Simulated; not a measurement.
# RhTe: how the free axis answers a strain

RhTe, P6_3/mmc, a = 4.007 Å, c = 5.604 Å. The structure is a COD entry; whether it is the stable form wasn't checked. The program: PBEsol, PAW, 420 eV, Γ-centred 18×18×10 mesh on 4 atoms, Gaussian smearing 0.10 eV; no spin polarisation. Series: biaxial strain in the a-b plane, c and atoms relaxed; x is the strain in per cent. y is the change of c in per cent of 5.604 Å.

```tsv
x (%)	y (%)
-6.0	?
-4.0	4.82
-2.0	2.03
0.0	0.00
2.0	-1.56
4.0	-2.83
6.0	-3.94
```

Q: Fit y = c1 x + c2 x² to the other rows, say what c1 measures, and predict the missing y.

A: Least squares on the rows shown. y = −0.9622 x + 0.05419 x². With no stress along c, c1 = −2C13/C33 = -0.962. With a term in x³ added, the coefficient of x becomes -0.8897, 8 % less, which shows how far this figure hangs on the form. At x = -6.0 the fit asked for gives 7.72 %. The run gave 8.84 %, so the fit is 1.12 % too low, 8.8 % of the span of the series, against an rms of 0.13 % on the fitted rows. The row lies outside the fitted range. With a term in x³ added, a fit to the same known rows predicts 8.44 %, so most of the miss is curvature that the known rows already hold.

Cost: 7 runs of about 16 core-minutes in all, on Arm Neoverse V2 (shared hosts).